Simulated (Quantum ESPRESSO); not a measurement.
NbB2 under changes of volume

One of the cells (9.089 Å³/atom); the others are scaled copies at fixed shape and fractional positions:

```
Nb B
1.0
     3.08600    0.00000    0.00000
    -1.54300    2.67255    0.00000
     0.00000    0.00000    3.30600
Nb B
1 2
Direct
  0.00000 0.00000 0.00000
  0.66667 0.33333 0.50000
  0.33333 0.66667 0.50000
```

- Program: Quantum ESPRESSO 7.5
- Functional: PBE
- Potentials or basis: SSSP 1.3 efficiency PBE
- Cutoff: 748 eV
- Density cutoff: 5987 eV
- k mesh: 10 × 10 × 8
- Occupations: fermi-dirac, width 0.05 eV
- Spin: no spin polarisation

| volume (Å³/atom) | energy over the lowest point (meV/atom) | pressure (GPa) |
| --- | --- | --- |
| 8.543 | 60.93 | 28.0 |
| 8.725 | 33.50 | 20.0 |
| 8.907 | 14.73 | 12.7 |
| 9.089 | ? | ? |
| 9.271 | 0.00 | 0.2 |
| 9.452 | 2.64 | -5.2 |
| 9.634 | 11.13 | -10.1 |

Problem. What does the run at 9.089 Å³/atom give?

Solution. Energy over the lowest point 3.81 meV/atom; pressure 6.1 GPa.

Worked out: A Birch-Murnaghan fit of order 3 (a polynomial in V^(-2/3)) to the other rows has its minimum at 9.28 Å³/atom with B0 = V·E''(V) = 288 GPa and B' = 3.9 at fixed shape and positions, which overstates the stiffness. It gives 3.81 meV/atom at 9.089 Å³/atom, against the run's 3.81, and -dE/dV = 6.4 GPa, against 6.1.

Energies are extrapolated to zero smearing.

Time and hardware: 7 timed runs behind this (PBE single point; inputs of 3 atoms) took 40 to 50 s of wall time each (median 47 s), on one thread of Intel Xeon Platinum 8375C (Ice Lake). Launch command: `OMP_NUM_THREADS=1 pw.x -in pw.in > pw.out`. The hosts were shared with other jobs, which can slow a run.
